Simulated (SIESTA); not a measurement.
SiO2:

```xyz
12
Lattice="8.2771 0.0000 0.0000 0.0000 4.4043 2.4810 0.0000 -4.4043 2.4810" Properties=species:S:1:pos:R:3 pbc="T T T"
Si    0.5187    1.4465    2.4589
Si    4.6573   -1.4465    2.4589
Si    3.6198    1.4465    2.4589
Si    7.7583   -1.4465    2.4589
O     7.9185    1.9088    3.7283
O     4.1385    0.0000    1.9679
O     0.3586   -1.9088    3.7283
O     6.2078   -1.3758    2.8908
O     3.7800   -1.9088    3.7283
O     2.0693    1.3758    2.8908
O     4.4971    1.9088    3.7283
O     0.0000    0.0000    1.9679
```

The cell comes from a database or a generator and needn't be the stable form of this composition.

Base run:

| Quantity | Value |
| --- | --- |
| Program | SIESTA 5.4.2 |
| Functional | PBEsol |
| Potentials or basis | PseudoDojo 0.4 standard (PBEsol files) |
| Basis | DZP (energy shift 0.003 Ry) |
| Grid cutoff | 800 Ry |
| Energy shift | 0.003 Ry |
| k mesh | 4 × 6 × 6 |
| Occupations | fermi-dirac, width 0.05 eV |
| Spin | no spin polarisation |

Its results: band gap on the k mesh 6.51 eV, direct; pressure 4.5 GPa; largest force 0.518 eV/Å.

Problem. The run is repeated on the same cell with these changes: functional from PBEsol to LDA; potentials or basis from PseudoDojo 0.4 standard (PBEsol files) to PseudoDojo 0.4 standard (LDA files). What comes out?

Solution. Band gap on the k mesh 6.43 eV, indirect (least direct gap 6.45 eV); pressure 0.1 GPa; largest force 0.238 eV/Å.

Caveats: the basis of atomic orbitals isn't converged, which shifts pressures, moduli and gaps.

A k mesh can miss the band edges.

Not every run made on this cell is shown here.

Wall time of the runs with 12 atoms in the input: PBEsol single point, 1.9 min; LDA single point, 2 min. They ran on one thread of Intel Xeon 6975P-C (Granite Rapids). Launch command: `siesta < SiO2.fdf > SiO2.out 2>&1`. Each time covers all that its run computed. The hosts were shared, so the times are rough.
